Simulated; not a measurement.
Runs of the program on IrO2. Symmetry: Pa-3, No. 205, cubic system. The conventional cell has a = 4.903 Å, b = 4.903 Å, c = 4.903 Å, α = 90.00°, β = 90.00°, γ = 90.00°. Ir (site symmetry -3) is surrounded by 6 O at 2.01 Å. Around O (site symmetry 3) lie 3 Ir at 2.01 Å. Measurements of this composition are mostly on another form, of space group No. 136.

```csv
task,level,cell,k mesh,smearing,target pressure (GPa),points for each segment of the path,gap on the mesh (eV),pressure (GPa),relaxed volume (Å³/atom),largest force (eV/Å)
relaxation of cell and atoms,LDA,relaxed to 2 GPa,5 × 5 × 5,fermi-dirac 0.05 eV,2,-,none,2.0,-,-
single point,PBE,as given,6 × 6 × 6,gaussian 0.015 eV,-,-,none,2.8,-,(b)
relaxation of cell and atoms,BLYP+D4,relaxed,6 × 6 × 6,fermi-dirac 0.05 eV,-,-,none,0.0,(a),-
relaxation of cell and atoms,LDA,relaxed,6 × 6 × 6,fermi-dirac 0.05 eV,-,-,none,0.0,9.37,-
band structure,PBEsol,as given,6 × 6 × 6,fermi-dirac 0.05 eV,-,10,none,-8.0,-,0.08
```

Alike in all rows: potentials or basis built-in PAW; no spin polarisation; cutoff (eV) 420.

**Question.** Estimate the missing entries.

**Answer.** (a) 9.98; (b) 0.03.

Caveats: the PAW data sets come from PBE, with cores solved anew for the run's functional, which leaves a small shift of forces and pressure (some runs); the plane-wave basis is chosen anew once the cell has moved, so the energies of steps on either side of that aren't comparable (some runs); pairwise dispersion overbinds metals, which lowers pressure and volume (some runs); spin-orbit coupling is left out, which moves the levels of the heavy elements (some runs).

A k mesh can miss the band edges, and the runs leave out spin-orbit coupling on Ir.

A gap of «none» marks a metal or a gap under the smearing width.

Wall times with 12 atoms in the input: PBE single point, 4 s; PBEsol band structure, 9.2 s; LDA cell relaxation (2 runs), 12 to 23 s each; BLYP+D4 cell relaxation, 26 s. They ran on 4 threads of Arm Neoverse V1 or Arm Neoverse V2. Launch command: `dft run input.yaml --threads 4 --pin off --max-ram 11264MiB --backend cpu --events-out ev --progress --plain --runs-dir out`. This isn't a like-for-like benchmark. The hosts were shared with other jobs. The program was a development build.
